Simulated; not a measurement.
# H₂S on several surfaces: where does it stick?

Plane-wave DFT, PBE+D3(BJ), scalar-relativistic PAW potentials, cutoff 420 eV, no spin-orbit coupling; no spin polarisation. One H₂S on the relaxed slab of each surface, relaxed from 2 to 3 starts; the lowest end is kept. E_ads counts from the clean slab and the free molecule, negative is bound, no zero-point or thermal terms.

| surface | area per molecule (Å²) | slab thickness (Å) |
| --- | --- | --- |
| Ag (Fm-3m)(100), top plane Ag | 33 | 6.1 |
| MoS₂ (R3m)(001), top plane S | 34 | 3.1 |
| Pt (Fm-3m)(111), top plane Pt | 27 | 4.5 |

**Question.** Order the surfaces by binding, and say what becomes of the molecule.

**Answer.**
| surface | E_ads (eV) | ends as | lowest atom over the slab (Å) |
| --- | --- | --- | --- |
| Pt (Fm-3m)(111), top plane Pt | -2.00 | H + HS | 1.44 |
| Ag (Fm-3m)(100), top plane Ag | -0.49 | one piece | 2.49 |
| MoS₂ (R3m)(001), top plane S | -0.23 | one piece | 2.45 |

**Question.** What does that mean for selective growth or etching at 600 K?

**Answer.** Where it stays in one piece the residence time is τ = 10⁻¹³ s × exp(−E_ads/k_BT): Ag (Fm-3m)(100), top plane Ag 10^-9 s, MoS₂ (R3m)(001), top plane S 10^-11 s. Where it came apart without a barrier in the relaxation, the energy is that of a reaction, and the way back is recombination. The spread of 1.77 eV between the strongest and the weakest surface is 34 k_BT, which favours Pt (Fm-3m)(111), top plane Pt. Selectivity in a process also hangs on barriers, coverage, defects and the groups that really cover the surface; few starts were tried, so lower ends can exist.

Spin-orbit coupling, left out, matters for the members with heavy elements. Slabs are thin, meshes coarse (errors of a tenth or two of an eV), and their faces ideal or simply closed, not reconstructed as in a reactor.

Cost: about 150 core-minutes for the runs cited, on AMD EPYC 9R45 (Zen 5), Arm Neoverse V2, Intel Xeon 6975P-C (Granite Rapids) (shared hosts).